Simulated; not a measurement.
## A point defect in WSe2

These are results of an electronic-structure code, DFT PBE+D3(BJ), scalar-relativistic, plane waves, PAW, not measurements. Run with 420 eV cutoff, 2×2×2 k-mesh, shifted by half a step, Gaussian smearing of 0.01 eV, collinear spin.

Host crystal, relaxed:

```
CELL_PARAMETERS angstrom
3.27901 0.00000 0.00000
-1.63950 2.83971 0.00000
0.00000 0.00000 7.00561
ATOMIC_POSITIONS crystal
W 0.00000 0.00000 0.00000
Se 0.33333 0.66667 0.24056
Se 0.33333 0.66667 0.75944
```

Supercell of 48 atoms, rows in host cell vectors: 2 3 1; 2 -1 -1; -2 1 -1. Atoms relax at the host's cell, keeping the symmetry that the supercell leaves at the site. The cell is small, so energies carry finite-size errors of tenths of an eV. The host's Kohn–Sham gap is 1.25 eV. Atoms are taken from and returned to the elements' standard states. Charged cells are corrected for image charges with the computed static dielectric tensor (mean 11.2) and aligned with the host's potential at far atoms (alignment terms reach 0.11 eV). No band-filling term is added, and the Fermi level counts from the host's valence band top.

Spin-orbit coupling is left out, which matters for the bands and energies of heavy elements. Starting moments were lost in some runs.

The defect is a foreign atom on a W site at (0.000, 0.000, 0.000) of the host cell.

| charge | E_f at the valence band top (eV) | over the neutral state (eV) | moment (μB) | largest move (Å) | atoms near the site |
| --- | --- | --- | --- | --- | --- |
| 0 | -0.14 | 0.00 | 0.00 | 0.05 | 6 Se at 2.48 Å |
| -1 | 0.01 | 0.16 | 0.00 | 0.05 | 6 Se at 2.48 Å |

Among the charges computed the stable one is 0 at the valence band top, changing to -1 at 0.16 eV. In charge 0 the cell has partly filled bands: a level of the defect may be part filled, the carrier may sit in the host's bands, or levels may cross between the k points, so transitions that involve it are doubtful.

Q: Which element is it? Judge by the nearest distance in charge 0 and covalent radii.
A. V
B. Rb
C. Cs
D. Sr
E. Sc

A: A. The nearest neighbour is Se at 2.48 Å, and the summed covalent radii with Se are 3.64 Å for Cs, 3.40 Å for Rb, 2.90 Å for Sc, 3.15 Å for Sr, 2.73 Å for V, so V fits best. Bonds can miss such sums by a tenth of an ångström or more.

Wall-clock times, where recorded: PBE+D3(BJ) cell relaxation, 6.8 s on one thread (processor not recorded); PBE+D3(BJ) single point (48 atoms), 2.5 min on 4 threads of Arm Neoverse V2; PBE+D3(BJ) relaxation (48 atoms), 9.3 min on 4 threads of Intel Xeon 6975P-C (Granite Rapids). Launch command of the longest: `dft run input.yaml --threads 4 --pin off --max-ram 10240MiB --backend cpu --events-out ev --progress --plain --runs-dir out`. This isn't a like-for-like benchmark. Some machines were shared with other jobs. The program was a development build.
